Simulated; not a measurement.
**MnAu2 (I4/mmm): the volume from the results**

The reference geometry is a structure as deposited in COD (the entry's cell lengths or inner coordinates differ somewhat from later room-temperature determinations); nothing is relaxed.

Settings: PBE, 14×14×14 k mesh, Fermi–Dirac smearing of 0.05 eV. PAW means the program on its default frozen-core files. Site moments are integrated in spheres about the atoms.

The run was typed so:

```yaml
crystal:
  lattice:
    - [-1.6815, 1.6815, 4.296]
    - [1.6815, -1.6815, 4.296]
    - [1.6815, 1.6815, -4.296]
  atoms:
    - { symbol: Mn, position: [0.0, 0.0, 0.0], spin: 4.0 }
    - { symbol: Au, position: [0.35, 0.35, 0.0] }
    - { symbol: Au, position: [0.65, 0.65, 0.0] }
magnetization:
  spin_polarized: true
kpoints:
  mp_grid: { grid: [14, 14, 14] }
scf:
  occupations: { method: fermi_dirac, width: 0.05 }
  lower_state_search: "off"
hamiltonian:
  xc: pbe
  pseudopotentials: { kind: paw }
output:
  forces: true
  stress: true
  eigenvalues: true
  populations: true
  write_density: true
  write_potential: true
  elf: true
  volumetric_format: npy
```

Command: `dft run input.yaml --threads 2 --pin off --max-ram 6144MiB --backend cpu --events-out ev --progress --plain --runs-dir out`

The cell is scaled evenly, and every run starts from the same moments. Some of the runs:

```
V/V₀  cell moment (μB)  largest site moment (μB)  F − F(V₀) (meV/atom)  pressure (GPa)
 0.8              3.62                      3.30                   714            74.6
   1              4.01                      3.81                     0             9.1
1.25              4.33                      4.20                   108           -12.2
```

Question: Another run of the series gave cell moment (μB) = 3.12, largest site moment (μB) = 2.71, F − F(V₀) (meV/atom) = 2545, pressure (GPa) = 203.3. At which V/V₀ was it made?
A. 0.86
B. 0.66
C. 0.74
D. 0.96
E. 1.1
F. 0.92
G. 1.04

Answer: B. V/V₀ = 0.66.

Question: Another run of the series gave cell moment (μB) = 3.75, largest site moment (μB) = 3.48, F − F(V₀) (meV/atom) = 354, pressure (GPa) = 46.1. At which V/V₀ was it made?
A. 0.74
B. 0.96
C. 1.04
D. 0.86
E. 0.92
F. 0.66
G. 1.1

Answer: D. V/V₀ = 0.86.

The whole series:

```
V/V₀  cell moment (μB)  largest site moment (μB)  F − F(V₀) (meV/atom)  pressure (GPa)
0.66              3.12                      2.71                  2545           203.3
0.74              3.46                      3.09                  1284           116.0
 0.8              3.62                      3.30                   714            74.6
0.86              3.75                      3.48                   354            46.1
0.92              3.88                      3.64                   138            26.4
0.96              3.95                      3.72                    51            16.7
   1              4.01                      3.81                     0             9.1
1.04              4.07                      3.88                   -24             3.1
 1.1              4.16                      3.99                   -22            -3.5
1.25              4.33                      4.20                   108           -12.2
```

Under strong compression frozen cores are worth checking against an all-electron run. The runs typed with the search for lower states off end where their start leads. Spin–orbit coupling is left out although heavy atoms are present. None of this fixes the real material's magnetic order: only patterns that fit the cell were computed, at zero temperature, with a functional that can overstate moments.

Timing: 10 timed runs behind this (inputs of 3 atoms) took 12 to 27 s of wall time each (median 20 s), on 2 threads of Intel Xeon Platinum 8559C (Emerald Rapids). The hosts were shared, and the program was a development build.
